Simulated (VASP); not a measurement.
# TlBr, band structure: which settings are enough?

TlBr, Pm-3m (no. 221), 2 atoms in the cell. PBEsol; PAW potentials Tl_d, Br (PBE set). VASP 6.6.1.

Wanted: band energies at the path's corners within 0.02 eV; smallest gap over path and mesh within 0.01 eV.

What the run is for: bands; Route: KPOINTS_OPT.

Caution: the series after EDIFF ran at its loose choice, so their scatter is partly unfinished convergence.

Band energies at the path's corners: the two highest filled and two next bands alone, counted from the valence top.

POSCAR:
```
TlBr
1.0
    3.9800000000      0.0000000000      0.0000000000
    0.0000000000      3.9800000000      0.0000000000
    0.0000000000      0.0000000000      3.9800000000
Tl Br
1 1
Direct
    0.0000000000      0.0000000000      0.0000000000
    0.5000000000      0.5000000000      0.5000000000
```

The series start from Plane-wave cutoff (eV): 270; k-point mesh: 5 × 5 × 5; Electronic threshold (eV): 1e-6; Precision mode (PREC): Accurate; Bands in all (NBANDS): 22; Aspherical gradient terms in the spheres (LASPH): yes. Each series keeps the choices made before it, and each single choice may use up half of a tolerance.

## Plane-wave cutoff (eV)

| Plane-wave cutoff (eV) | Band energies at the path's corners, largest deviation (eV) | Smallest gap over path and mesh (eV) | Time (s) |
|---|---|---|---|
| 190 | 0.021 | 1.745 | 6.8 |
| 240 | 0.018 | 1.735 | 7.9 |
| 270 | 0.006 | 1.734 | 8.7 |
| 310 | 0.003 | 1.734 | 8.7 |
| 380 | 0.000 | 1.734 | 16 |
| 480 (reference) | 0.000 | 1.734 | 16 |

Chosen: 270, the loosest value from which every tighter one stays within half of the tolerance.

## k-point mesh

| k-point mesh | Band energies at the path's corners, largest deviation (eV) | Smallest gap over path and mesh (eV) | Time (s) |
|---|---|---|---|
| 2 × 2 × 2 | 0.189 | 1.585 | 6.4 |
| 3 × 3 × 3 | 0.004 | 1.733 | 6.3 |
| 4 × 4 × 4 | 0.010 | 1.726 | 6.9 |
| 5 × 5 × 5 | 0.000 | 1.734 | 8.7 |
| 6 × 6 × 6 | 0.001 | 1.734 | 8.0 |
| 7 × 7 × 7 (reference) | 0.000 | 1.735 | 8.2 |

Chosen: 5 × 5 × 5.

## Electronic threshold (eV)

| Electronic threshold (eV) | Band energies at the path's corners, largest deviation (eV) | Smallest gap over path and mesh (eV) | Time (s) |
|---|---|---|---|
| 0.001 | 0.003 | 1.732 | 3.5 |
| 0.0001 | 0.000 | 1.735 | 3.9 |
| 1e-5 | 0.000 | 1.734 | 4.4 |
| 1e-6 | 0.000 | 1.734 | 4.6 |
| 1e-7 (reference) | 0.000 | 1.734 | 5.0 |

Chosen: 0.001.

## Precision mode (PREC)

| Precision mode (PREC) | Band energies at the path's corners, largest deviation (eV) | Smallest gap over path and mesh (eV) | Time (s) |
|---|---|---|---|
| SingleN | 0.002 | 1.733 | 2.2 |
| Normal | 0.001 | 1.731 | 2.2 |
| Accurate (reference) | 0.000 | 1.732 | 3.5 |

Chosen: SingleN.

## Aspherical gradient terms in the spheres (LASPH)

| Aspherical gradient terms in the spheres (LASPH) | Band energies at the path's corners, largest deviation (eV) | Smallest gap over path and mesh (eV) | Time (s) |
|---|---|---|---|
| yes | 0.000 | 1.731 | 1.7 |
| no | 0.000 | 1.731 | 1.1 |

Chosen: yes; no would be accurate enough too and is faster here.

Also changed on the way: bands in all (NBANDS): 12.

## All choices together

| Input | Band energies at the path's corners, largest deviation (eV) | Smallest gap over path and mesh (eV) | Time (s) |
|---|---|---|---|
| the program's defaults (naive) | 0.011 | 1.724 | 3.2 |
| chosen settings | 0.007 | 1.731 | 1.7 |
| reference settings throughout | 0.000 | 1.734 | 53 |

The tolerance is met.

## The input

INCAR:
```
GGA = PS
ISMEAR = 0
SIGMA = 0.03
LWAVE = F
LCHARG = F
NBANDS = 12
PREC = SingleN
LASPH = T
LREAL = F
ALGO = Normal
EDIFF = 0.001
NELM = 120
GGA_COMPAT = F
ENCUT = 270
EFERMI = MIDGAP
```

KPOINTS:
```
Automatic mesh
0
Gamma
  5 5 5
  0 0 0
```

KPOINTS_OPT:
```
path GXMGRX,MR
5
line-mode
reciprocal
 0.0000000000  0.0000000000  0.0000000000  G
 0.0000000000  0.5000000000  0.0000000000  X

 0.0000000000  0.5000000000  0.0000000000  X
 0.5000000000  0.5000000000  0.0000000000  M

 0.5000000000  0.5000000000  0.0000000000  M
 0.0000000000  0.0000000000  0.0000000000  G

 0.0000000000  0.0000000000  0.0000000000  G
 0.5000000000  0.5000000000  0.5000000000  R

 0.5000000000  0.5000000000  0.5000000000  R
 0.0000000000  0.5000000000  0.0000000000  X

 0.5000000000  0.5000000000  0.0000000000  M
 0.5000000000  0.5000000000  0.5000000000  R
```

Commands:
```
cat potpaw_PBE.64/Tl_d/POTCAR potpaw_PBE.64/Br/POTCAR > POTCAR
mpirun -np 1 vasp_std > vasp.out
```

The naive input happens to agree within the tolerance here, in 3.2 s.

Limits: PBEsol gaps are mostly well below measured ones; spin-orbit coupling is off, though it shifts bands of the heavy elements by a tenth of an eV or more; 5 points a segment give these numbers, but are too few to draw the bands.

The chosen input took VASP 6.6.1 1.7 s on 1 core (Intel Xeon 6975P-C (Granite Rapids)), a shared host.

## An input that fails: cutoff far too low

It runs to its end, but against the unchanged starting input it is off by 2.735 eV in the band energies at the path's corners, 1.345 eV in the smallest gap over path and mesh.

Changes against the starting input:
```
- NELM = 120
- ENCUT = 270
+ NELM = 50
+ ENCUT = 80
```
